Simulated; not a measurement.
**ZrSnTe (P4/nmm): a single-point run**

Aim: a sound single-point run of ZrSnTe (P4/nmm). The structure is shown as the input types it.

Computed with an electronic-structure code (DFT r2SCAN, scalar-relativistic, plane waves, PAW, unless a step's input says otherwise).

1 further run of the same task is left out (it didn't finish). Runs told in other sessions of the task aren't counted.

### 1 The system as given

It takes space group P4/nmm (No. 129, tetragonal). Conventional cell: a = 4.093 Å, b = 4.093 Å, c = 8.795 Å, α = 90.00°, β = 90.00°, γ = 90.00°. Around Sn (site symmetry -4m2) lie 4 Sn at 2.89 Å and 4 Zr at 3.09 Å. Te (site symmetry 4mm) is surrounded by 5 Zr at 3.07 to 3.14 Å. Zr (site symmetry 4mm) is surrounded by 5 Te at 3.07 to 3.14 Å and 4 Sn at 3.09 Å.

As a file:

```
CELL_PARAMETERS angstrom
4.09289 0.00000 0.00000
0.00000 4.09289 0.00000
0.00000 0.00000 8.79528
ATOMIC_POSITIONS crystal
Sn 0.00000 0.00000 0.00000
Sn 0.50000 0.50000 0.00000
Te 0.50000 0.00000 0.61992
Te 0.00000 0.50000 0.38008
Zr 0.50000 0.00000 0.26335
Zr 0.00000 0.50000 0.73665
```

### 2 The run

The input, input.yaml:

```yaml
crystal:
  lattice:
    - [4.0928890229, 0.0, 0.0]
    - [0.0, 4.0928890229, 0.0]
    - [0.0, 0.0, 8.7952824886]
  atoms:
    - { symbol: Sn, position: [0.0, 0.0, 0.0] }
    - { symbol: Sn, position: [0.5, 0.5, 0.0] }
    - { symbol: Te, position: [0.5, 0.0, 0.6199158857] }
    - { symbol: Te, position: [0.0, 0.5, 0.3800841143] }
    - { symbol: Zr, position: [0.5, 0.0, 0.2633507893] }
    - { symbol: Zr, position: [0.0, 0.5, 0.7366492107] }
basis:
  ecutwfc: 500
  ecutrho_ratio: 4
kpoints:
  mp_grid: { grid: [0, 8, 4] }
hamiltonian:
  xc: r2scan
scf:
  occupations: { method: gaussian, width: 0.05 }
  max_iter: 80
output:
  forces: true
  stress: true
```

On the command line:

```
> dft run input.yaml --threads 4 --pin off --max-ram 7168MiB --backend cpu --events-out ev --progress --plain --runs-dir out
```

**Question.** How will this run end, and is anything wrong with its input?

The run ended at the input check. It says: «invalid value for `kpoints.mp_grid.grid`: each dimension must be in 1..=255»

The suspect setting: kpoints.mp_grid.grid is [0, 8, 4]. The k-point mesh is ill-defined.

What to do: set kpoints.mp_grid.grid to [8, 8, 4].
